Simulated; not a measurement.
# Calculated field gradients at the nuclei for Li2SnH10O8

The cell is a computed structure from the Materials Project (it need not be an observed phase), atoms as given.

Space group P2_1/c (No. 14); a = 6.0163, b = 10.2200, c = 5.9449 Å, β = 117.97°.

```csv
site,Wyckoff,site symmetry,x,y,z
Li,4e,1,0.8281,0.9348,0.6563
Sn,2b,-1,0.5000,0.0000,0.0000
H7,4e,1,0.4315,0.8761,0.6071
H11,4e,1,0.3461,0.2118,0.7093
H15,4e,1,0.1955,0.8009,0.8686
H19,4e,1,0.8558,0.1249,0.8509
H23,4e,1,0.0233,0.1318,0.6946
O27,4e,1,0.5871,0.8825,0.7695
O31,4e,1,0.2854,0.1207,0.6915
O35,4e,1,0.1736,0.8934,0.8992
O39,4e,1,0.8486,0.1299,0.6784
```

One atom of each set is listed.

Level of theory: DFT, PBE, plane waves and PAW, scalar-relativistic, 420 eV cutoff, Γ-centred 5×3×5 k-points, Fermi–Dirac smearing 0.02 eV.

Conventions: |V_zz| ≥ |V_yy| ≥ |V_xx|, η = (V_xx − V_yy)/V_zz, C_Q = eQV_zz/h.

⁶Li: I = 1, Q = -0.8080 mb; ²H: I = 1, Q = 2.858 mb; O-17: I = 5/2, Q = -25.58 mb. Quadrupole moments are those of Pyykkö's year-2017 table.

Problem. Give the quadrupolar parameters of the distinct sites.

Solution. 

| site | atoms | first shell | V_zz (10²¹ V/m²) | η | C_Q (MHz) |
| --- | --- | --- | --- | --- | --- |
| Li | 4 | 4 O at 1.93–2.00 Å; also 3 O at 3.18–3.27 Å | 0.13 | 0.14 | -0.003 |
| Sn | 2 | 6 O at 2.07–2.08 Å | 3.42 | 0.97 | – |
| H7 | 4 | 1 O at 0.98 Å; also 1 O at 1.74 Å | 3.48 | 0.07 | 0.241 |
| H11 | 4 | 1 O at 0.99 Å; also 1 O at 1.78 Å | 3.31 | 0.05 | 0.229 |
| H15 | 4 | 1 O at 0.98 Å; also 1 O at 1.77 Å | 3.48 | 0.05 | 0.240 |
| H19 | 4 | 1 O at 1.01 Å; also 1 O at 1.59 Å | 2.53 | 0.07 | 0.175 |
| H23 | 4 | 1 O at 1.01 Å; also 1 O at 1.59 Å | 2.46 | 0.08 | 0.170 |
| O27 | 4 | 1 H at 0.98 Å, 1 Li at 1.94 Å, 1 Sn at 2.07 Å; also 1 H at 1.78 Å, 1 Li at 3.19 Å | -9.22 | 0.99 | 5.70 |
| O31 | 4 | 1 H at 0.99 Å, 1 Li at 1.93 Å, 1 Sn at 2.08 Å; also 1 H at 1.59 Å | 9.58 | 0.73 | -5.93 |
| O35 | 4 | 1 H at 0.98 Å, 1 Li at 1.94 Å, 1 Sn at 2.07 Å; also 1 H at 1.59 Å, 1 Li at 3.18 Å | 9.41 | 0.78 | -5.82 |
| O39 | 4 | 2 H at 1.01 Å, 1 Li at 2.00 Å; also 2 H at 1.74–1.77 Å | 9.68 | 0.98 | -5.99 |

At H7, H11, H15, H19 and H23 V_zz points along its bond to O (within 2°) in each case.

Sn has no stable isotope with a ground-state quadrupole moment in the table, so no C_Q is given.

At this cell the PBE pressure is 5 GPa, so with PBE the cell would grow if it were relaxed. The entry's cell may itself be off. The largest force is 0.4 eV/Å, so the atoms aren't at the calculated equilibrium and relaxing them would move these values. Without spin–orbit coupling (the program notes it for Sn) the gradients can shift by some per cent, and by up to a factor of two, as the program warns. With these PAW files V_zz is typically within 2 to 3 % of all-electron values, but misses above 10 % occur on Li. The lattice is static: at room temperature water may turn and average the couplings of its hydrogen. Where η is near 1 the sign of V_zz means little.

The run behind this (42 atoms in its input) took 56 s of wall time on one thread of Intel Xeon 6975P-C (Granite Rapids). Launch command: `dft run input.yaml --threads 1 --pin off --max-ram 2560MiB --backend cpu --events-out ev --progress --plain --runs-dir out`. The host was shared with other jobs. The program was a development build.
